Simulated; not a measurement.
# SnS (Fm-3m): convergence with k mesh

Aim: find how far k mesh must go before the results for SnS settle, at r2SCAN. This setting moves, with any that are tied to it; all else stays.

Everything below comes from runs of the program. Logs are shortened: lines on timing, memory, paths and dates and some standing lists are left out, and cuts for length are marked.

## 1. Starting point

The structure is cubic, space group Fm-3m (No. 225). The conventional cell has a = 5.800 Å, b = 5.800 Å, c = 5.800 Å, α = 90.00°, β = 90.00°, γ = 90.00°. Sn (site symmetry m-3m) is surrounded by 6 S at 2.90 Å. Around S (site symmetry m-3m) lie 6 Sn at 2.90 Å.

Measurements of this composition are mostly on another form, of space group No. 62.

## 2. With k mesh 3 × 3 × 3

Input file input.yaml:

```yaml
crystal:
  lattice:
    - [0.0, 2.9, 2.9]
    - [2.9, 0.0, 2.9]
    - [2.9, 2.9, 0.0]
  atoms:
    - { symbol: Sn, position: [0.5, 0.5, 0.5] }
    - { symbol: S, position: [0.0, 0.0, 0.0] }
hamiltonian:
  xc: r2scan
  pseudopotentials: { kind: paw_fr }
magnetization:
  noncollinear: true
  spin_orbit: true
kpoints:
  mp_grid: { grid: [3, 3, 3] }
scf:
  occupations: { method: gaussian, width: 0.1 }
output:
  forces: true
  stress: true
  eigenvalues: true
```

Potentials or basis: built-in PAW.

Run with:

```console
> dft run input.yaml --threads 2 --pin off --max-ram 5632MiB --backend cpu --events-out ev --progress --plain --runs-dir out
```

Wall time 3.1 s (2 threads of Arm Neoverse V1, shared host); peak memory 0.5 GiB.

What came out:

| Quantity | Value |
| --- | --- |
| Free energy | -6934.9331 eV |
| Pressure | -1.5 GPa |

## 3. With k mesh 4 × 4 × 4

input.yaml: that of step 2 with these lines changed.

```diff
@@ -15,3 +15,3 @@
 kpoints:
-  mp_grid: { grid: [3, 3, 3] }
+  mp_grid: { grid: [4, 4, 4] }
 scf:
```

Potentials or basis: built-in PAW.

Run with:

```console
> dft run input.yaml --threads 2 --pin off --max-ram 5632MiB --backend cpu --events-out ev --progress --plain --runs-dir out
```

Run time: 4.6 s. Hardware: 2 threads of Arm Neoverse V1, shared host; peak memory 0.52 GiB.

Results:

```
Free energy            : -6934.7525 eV
Pressure               : -1.4 GPa
Band gap on the k mesh : 0.57 eV, direct
```

## 4. With k mesh 5 × 5 × 5

input.yaml: that of step 3 with these lines changed.

```diff
@@ -15,3 +15,3 @@
 kpoints:
-  mp_grid: { grid: [4, 4, 4] }
+  mp_grid: { grid: [5, 5, 5] }
 scf:
```

Run with:

```console
> dft run input.yaml --threads 2 --pin off --max-ram 5632MiB --backend cpu --events-out ev --progress --plain --runs-dir out
```

It took 4.5 s on 2 threads of Arm Neoverse V1, shared host; peak memory 0.53 GiB.

What came out:

```
Free energy : -6934.7477 eV
Pressure    : -0.1 GPa
```

## 5. With k mesh 6 × 6 × 6

input.yaml: that of step 4 with these lines changed.

```diff
@@ -15,3 +15,3 @@
 kpoints:
-  mp_grid: { grid: [5, 5, 5] }
+  mp_grid: { grid: [6, 6, 6] }
 scf:
```

Run with:

```console
> dft run input.yaml --threads 2 --pin off --max-ram 5632MiB --backend cpu --events-out ev --progress --plain --runs-dir out
```

Run time: 5.8 s. Hardware: 2 threads of Arm Neoverse V1, shared host; peak memory 0.56 GiB.

Results:

* Free energy: -6934.7346 eV
* Pressure: -0.2 GPa
* Band gap on the k mesh: 0.58 eV, direct

## 6. With k mesh 7 × 7 × 7

input.yaml: that of step 5 with these lines changed.

```diff
@@ -15,3 +15,3 @@
 kpoints:
-  mp_grid: { grid: [6, 6, 6] }
+  mp_grid: { grid: [7, 7, 7] }
 scf:
```

Potentials or basis: built-in PAW.

Run with:

```console
> dft run input.yaml --threads 2 --pin off --max-ram 5632MiB --backend cpu --events-out ev --progress --plain --runs-dir out
```

It took 6.7 s on 2 threads of Arm Neoverse V1, shared host; peak memory 0.56 GiB.

Results (log left out):

```yaml
Free_energy: -6934.7241 eV
Pressure: 0.2 GPa
```

## 7. With k mesh 9 × 9 × 9

input.yaml: that of step 6 with these lines changed.

```diff
@@ -15,3 +15,3 @@
 kpoints:
-  mp_grid: { grid: [7, 7, 7] }
+  mp_grid: { grid: [9, 9, 9] }
 scf:
```

Run with:

```console
> dft run input.yaml --threads 2 --pin off --max-ram 5632MiB --backend cpu --events-out ev --progress --plain --runs-dir out
```

Wall time 10 s (2 threads of Arm Neoverse V1, shared host); peak memory 0.59 GiB.

The run converged. Its results:

```yaml
Free_energy: -6934.7195 eV
Pressure: 0.2 GPa
```

## 8. With k mesh 11 × 11 × 11

input.yaml: that of step 7 with these lines changed.

```diff
@@ -15,3 +15,3 @@
 kpoints:
-  mp_grid: { grid: [9, 9, 9] }
+  mp_grid: { grid: [11, 11, 11] }
 scf:
```

Run with:

```console
> dft run input.yaml --threads 2 --pin off --max-ram 5632MiB --backend cpu --events-out ev --progress --plain --runs-dir out
```

Run time: 15 s. Hardware: 2 threads of Arm Neoverse V1, shared host; peak memory 0.62 GiB.

Results (log left out):

```yaml
Free_energy: -6934.7178 eV
Pressure: 0.3 GPa
```

## 9. With k mesh 13 × 13 × 13

input.yaml: that of step 8 with these lines changed.

```diff
@@ -15,3 +15,3 @@
 kpoints:
-  mp_grid: { grid: [11, 11, 11] }
+  mp_grid: { grid: [13, 13, 13] }
 scf:
```

Potentials or basis: built-in PAW.

Run with:

```console
> dft run input.yaml --threads 2 --pin off --max-ram 5632MiB --backend cpu --events-out ev --progress --plain --runs-dir out
```

The log of the run:

```text
Warning: RAYON_NUM_THREADS=2 ignored (pool sized by the plan → 2); use --threads N
Engine: dft, aarch64-unknown-linux-gnu
Pseudopotentials: kind: paw_fr
Pseudopotential: Sn, paw_fr, valence charge 14, recommended cutoff 500 eV (meta_gga), Sn.paw#standard-fr
Pseudopotential: S, paw_fr, valence charge 6, recommended cutoff 500 eV (meta_gga), S.paw#standard-fr
Functional definition: r2SCAN
  parameter k0 = 0.174
  parameter k1 = 0.065
  parameter a1 = 4.9479
  exchange = r2scan_x(k0 = k0, k1 = k1, a1 = a1)
  correlation = r2scan_c
non-collinear run that drives no moment, with spin-orbit: no starting moment large enough to seed its density (crystal.atoms[].spin), no starting occupations that ask for one, no magnetisation constraint and no magnetic field, so the semilocal B_xc is pinned to zero
Crystal: 2 atoms, lattice volume = 48.778 Å³
Basis set: ecut = 500 eV, 1243 PW (Γ), exchange–correlation on 120×120×120 points (64 copies of the dense FFT grid, shifted against one another)
Bands: 28, of which v1, the nominal top of the filled ones, is band 20 counted from 1 (19 counted from 0)
Symmetry: 48 space group operations + 48 with time reversal
Magnetic group: BNS 225.117 (UNI 1619), of the structure as read, at distance tolerance 3.7e-5 Å
k-points: 84 of 2197
Projection manifold: j_resolved (fully-relativistic pseudo-atomic orbitals)
Non-local potential: Sn, projectors of the file, l = 0: 2, l = 1: 4, l = 2: 4, l = 3: 4
Non-local potential: S, projectors of the file, l = 0: 2, l = 1: 4, l = 2: 4
PAW form: soft (Blöchl's): semilocal exchange-correlation on the pseudo side does not see the compensation charge
PAW frozen core: Sn, regenerated for the run's functional (the file was generated under x = pbe(κ = 0.804, μ = 0.2195149727645171), c = pbe(β = 0.06672455060314922))
PAW frozen core: S, regenerated for the run's functional (the file was generated under x = pbe(κ = 0.804, μ = 0.2195149727645171), c = pbe(β = 0.06672455060314922))
PAW one-centre angular grid: Sn, 590 points (default); XC on 273 of its mesh's 2787 points in the sphere
PAW one-centre angular grid: S, 302 points (default); XC on 160 Gauss nodes
Initial density: superposition of atomic densities (chi_scale 0.1, normalization cell, long waves kept (reshape's long-wave potential 0.00 eV rms))
Initial wavefunctions: pseudopotential atomic-orbital guess
Functional: x = r2scan, c = r2scan; τ floored in thin density (d = 2e-4 eV/Å³)
iter 1 solved again at ethr=1.38e-3 eV; its pass at ethr=3.10e-3 eV (dr2=2.76e-1 eV) is discarded
SCF iter   1: F=—  HF=-6934.694795 eV  |F-HF|=—  |Δ(HF+E_count)|=         —  Δρ=2.06e-2  dr2=2.71e-1  dr2_τ=1.57e-3  dr2_m=0.00e0 (ungated)  ethr=1.38e-3  |M|=0.00e0 ∫|m|=0.00e0 μB  |m|>n=0.0e0 m-floor=0.0e0 τ_xc=0.0e0  β_m=0.30  ⟨swp⟩=1.0  Hψ=8587  notcnv=0
preconditioner: auto → none  [insulator: Δε(μ)=0.439 eV  Ē_g=18.494 eV  σ=0.100 eV  W_gap=1.00  n_scr=14 (ndim 8)  ℏωp=23.8 eV  f_vac=0.000  D(μ)=0.00/eV (n_scr^D=0)  ε∞_Penn≈2.7]
SCF iter   2: F=—  HF=-6934.695817 eV  |F-HF|=—  |Δ(HF+E_count)|=   1.02e-3  Δρ=1.28e-2  dr2=7.42e-2  dr2_τ=5.21e-4  dr2_m=0.00e0 (ungated)  ethr=1.35e-3  |M|=0.00e0 ∫|m|=0.00e0 μB  |m|>n=0.0e0 m-floor=0.0e0 τ_xc=0.0e0  β_m=0.44  ⟨swp⟩=2.5  Hψ=1781  notcnv=0
SCF iter   3: F=—  HF=-6934.713609 eV  |F-HF|=—  |Δ(HF+E_count)|=   1.78e-2  Δρ=4.73e-3  dr2=9.44e-3  dr2_τ=8.70e-5  dr2_m=0.00e0 (ungated)  ethr=3.71e-4  |M|=0.00e0 ∫|m|=0.00e0 μB  |m|>n=0.0e0 m-floor=0.0e0 τ_xc=0.0e0  β_m=0.52  ⟨swp⟩=3.0  Hψ=2370  notcnv=0  defer=2
SCF iter   4: F=—  HF=-6934.716941 eV  |F-HF|=—  |Δ(HF+E_count)|=   3.33e-3  Δρ=9.07e-4  dr2=3.12e-4  dr2_τ=3.70e-6  dr2_m=0.00e0 (ungated)  ethr=4.72e-5  |M|=0.00e0 ∫|m|=0.00e0 μB  |m|>n=0.0e0 m-floor=0.0e0 τ_xc=0.0e0  β_m=0.56  ⟨swp⟩=2.1  Hψ=1452  notcnv=0  defer=2
SCF iter   5: F=—  HF=-6934.717038 eV  |F-HF|=—  |Δ(HF+E_count)|=   9.69e-5  Δρ=1.23e-4  dr2=3.52e-6  dr2_τ=6.50e-8  dr2_m=0.00e0 (ungated)  ethr=1.56e-6  |M|=0.00e0 ∫|m|=0.00e0 μB  |m|>n=0.0e0 m-floor=0.0e0 τ_xc=0.0e0  β_m=0.78  ⟨swp⟩=2.2  Hψ=1530  notcnv=0  defer=2
SCF iter   6: F=—  HF=-6934.717042 eV  |F-HF|=—  |Δ(HF+E_count)|=   4.23e-6  Δρ=2.36e-5  dr2=4.19e-7  dr2_τ=5.22e-9  dr2_m=0.00e0 (ungated)  ethr=1.76e-8  |M|=0.00e0 ∫|m|=0.00e0 μB  |m|>n=0.0e0 m-floor=0.0e0 τ_xc=0.0e0  β_m=0.76  ⟨swp⟩=2.9  Hψ=2003  notcnv=0  defer=2
SCF iter   7: F=-6934.717042 eV  HF=-6934.717042 eV  |F-HF|=2.24e-9  |Δ(HF+E_count)|=   8.66e-8  Δρ=3.93e-6  dr2=7.97e-9  dr2_τ=9.00e-11  dr2_m=0.00e0 (ungated)  ethr=5.00e-10  |M|=0.00e0 ∫|m|=0.00e0 μB  |m|>n=0.0e0 m-floor=0.0e0 τ_xc=0.0e0  ⟨swp⟩=6.6  Hψ=5058  notcnv=0
SCF 1 converged in 7 iterations: F = -6934.717042 eV  dr2 = 7.97e-9
SCF converged after 7 iterations
Magnetization: |M| = 0.0000 μB,  M = (+0.0000, +0.0000, +0.0000) μB
Absolute magnetization: 0.0000 μB (∫|m|)
  site 0: m = (+0.0000, +0.0000, +0.0000) μB, |m| = 0.0000 μB  (R = 1.20 Å)
  site 1: m = (+0.0000, +0.0000, +0.0000) μB, |m| = 0.0000 μB  (R = 1.20 Å)
Free energy (F): -6934.717042 eV
Harris-Foulkes:  -6934.717042 eV  (|F-HF|=2.24e-9)
Internal energy: -6934.717037 eV  (E = F + TS)
E sigma→0 (E₀):  -6934.717040 eV
Entropy (-TS):   -0.000005 eV (-0.003 meV/atom)
Fermi energy:    8.925817 eV
--- Per-component energies (eV) ---
  E_band       = -112.640733
  E_kinetic    = 290.810515
  E_local      = -1056.181714  (includes V_loc(G=0)·N_el)
  E_nonlocal   = -4.978669
  E_hartree    = 603.899585
  E_xc         = -467.840508
  E_vxc        = -199.972208  (∫ρ·V_xc dr)
  E_paw        = -4753.394749  (= ΣΔE_a)
  E_vpaw       = -361.126148  (= ΣTr[D̂ρ^β])
  E_aug_tail   = 0.000001  (compensation charges beyond the density's cutoff)
  E_vtau       = 11.006574  (kinetic-family band-sum trace: ∫τ·v_τ [+ j·A + Jᵃ·Aᵃ] dr)
  E_ewald      = -1547.667846
  E_core_change = 0.636348  (= ΣΔE_core)
  E_smearing   = -0.000005  (= −TS)
  E_closure    = 0.000000  (closes the sum)
  Σ components = -6934.717042   (vs F -6934.717042, Δ=0.00e0)
--- Forces (eV/Å), atoms counted from 1 ---
  atom   1  Sn     0.00000000    -0.00000000    -0.00000000
  atom   2  S     -0.00000000     0.00000000     0.00000000
  max |Σ_I F_I| component: 3.40e-29 eV/Å
--- Stress (GPa, compression-positive) ---
        0.283194       0.000000      -0.000000
        0.000000       0.283194      -0.000000
       -0.000000      -0.000000       0.283194
  P = ⅓ Tr σ = 0.2832 GPa (2.832 kbar)
--- Band table (eV; the first three rows and the last of 84) ---
  k-point 0: bands = ["-14.4298", "-14.4298", "-14.4298", "-14.4298", "-13.3952", "-13.3952", "-13.3892", "-13.3892", "-13.3892", "-13.3892", "-6.1196", "-6.1196", "3.8243", "3.8243", "5.6580", "5.6580", "5.8174", "5.8174", "5.8174", "5.8174", "13.1733", "13.1733", "13.9694", "13.9694", "13.9694", "13.9694", "14.8883", "14.8883"]
  k-point 1: bands = ["-14.4299", "-14.4299", "-14.4294", "-14.4294", "-13.3945", "-13.3945", "-13.3896", "-13.3896", "-13.3886", "-13.3886", "-6.0701", "-6.0701", "3.4312", "3.4312", "5.7084", "5.7084", "5.8241", "5.8241", "6.1261", "6.1261", "12.7805", "12.7805", "13.4225", "13.4225", "13.5019", "13.5019", "15.0097", "15.0097"]
  k-point 2: bands = ["-14.4300", "-14.4300", "-14.4280", "-14.4280", "-13.3933", "-13.3933", "-13.3905", "-13.3905", "-13.3871", "-13.3871", "-5.9261", "-5.9261", "2.6518", "2.6518", "5.7458", "5.7458", "5.8456", "5.8456", "6.7679", "6.7679", "11.9861", "11.9861", "12.5003", "12.5003", "12.6570", "12.6570", "15.1271", "15.1271"]
  k-point 83: bands = ["-14.4296", "-14.4296", "-14.4247", "-14.4247", "-13.4024", "-13.4024", "-13.3852", "-13.3852", "-13.3782", "-13.3782", "-4.6082", "-4.6082", "1.3521", "1.3521", "3.3108", "3.3108", "3.4155", "3.4155", "7.4034", "7.4034", "10.5427", "10.5427", "13.1980", "13.1980", "13.4550", "13.4550", "16.3304", "16.3304"]
```

Run time: 21 s. Hardware: 2 threads of Arm Neoverse V1, shared host; peak memory 0.67 GiB.

What came out:

```
Free energy : -6934.7170 eV
Pressure    : 0.3 GPa
```

## 10. Summary

```
      k mesh  energy less the tightest run, at zero smearing (meV/atom)  pressure (GPa)  SCF cycles  CPU time (s)  peak memory (GiB)
   3 × 3 × 3                                                    -108.04           -1.52           7           5.8                0.5
   4 × 4 × 4                                                     -17.71           -1.42           7           8.8               0.52
   5 × 5 × 5                                                     -15.33           -0.07           7           8.5               0.53
   6 × 6 × 6                                                      -8.77           -0.23           7            11               0.56
   7 × 7 × 7                                                      -3.54            0.18           7            13               0.56
   9 × 9 × 9                                                      -1.21            0.24           7            20               0.59
11 × 11 × 11                                                      -0.37            0.27           7            29               0.62
13 × 13 × 13                                                       0.00            0.28           7            42               0.67
```

Against the tightest run, the energy stays within 1 meV/atom from 11 × 11 × 11 on; the pressure stays within 0.1 GPa from 9 × 9 × 9 on. Meshes of other sizes hit other points, so gaps and Fermi surfaces needn't settle smoothly. The tightest run that finished is the yardstick and may itself not be fully converged.

Caveats: the PAW data sets come from PBE, with cores solved anew for the run's functional, which leaves a small shift of forces and pressure.
